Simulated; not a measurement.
**AgAu under changes of volume**

One of the cells (17.408 Å³/atom); the others are scaled copies at fixed shape and fractional positions:

```
Au Ag
1.0
     1.45759    0.84154    4.73064
    -1.45759    0.84154    4.73064
     0.00000   -1.68308    4.73064
Au Ag
1 1
Direct
  0.50000 0.50000 0.50000
  0.00000 0.00000 0.00000
```

The cell comes from a database or a generator and needn't be the stable form of this composition.

| Item | Value |
| --- | --- |
| Program | unnamed code |
| Functional | r2SCAN |
| Potentials or basis | all-electron LAPW, scalar-relativistic |
| Cutoff | 242 eV (chosen from the basis error) |
| Basis error allowed | 0.001 eV/atom |
| k mesh | 11 × 11 × 11 |
| Occupations | fermi-dirac, width 0.05 eV |
| Spin | no spin polarisation |

```csv
volume (Å³/atom),energy over the lowest point (meV/atom),pressure (GPa)
16.364,?,?
16.712,11.05,5.6
17.060,2.37,2.5
17.408,0.00,-0.3
17.756,3.17,-2.6
18.104,11.19,-4.7
18.453,23.45,-6.5
```

Question: What does the run at 16.364 Å³/atom give?

Answer: Energy over the lowest point 26.98 meV/atom; pressure 9.1 GPa.

Worked out: A Birch-Murnaghan fit of order 3 (a polynomial in V^(-2/3)) to the other rows has its minimum at 17.38 Å³/atom with B0 = V·E''(V) = 129 GPa and B' = 5.7 at fixed shape and positions, which overstates the stiffness. It gives 26.97 meV/atom at 16.364 Å³/atom, against the run's 26.98, and -dE/dV = 9.1 GPa, against 9.1.

Energies are extrapolated to zero smearing.

Run times: 7 timed runs behind this (r2SCAN single point; inputs of 2 atoms) needed 2 to 2.5 min of wall time each (median 2.3 min), on one thread of Intel Xeon at 2.5 GHz (Skylake/Cascade Lake). Launch command: `dft run input.yaml --threads 1 --pin off --max-ram 3072MiB --backend cpu --events-out ev --progress --plain --runs-dir out`. The hosts were shared, and the program was a development build.
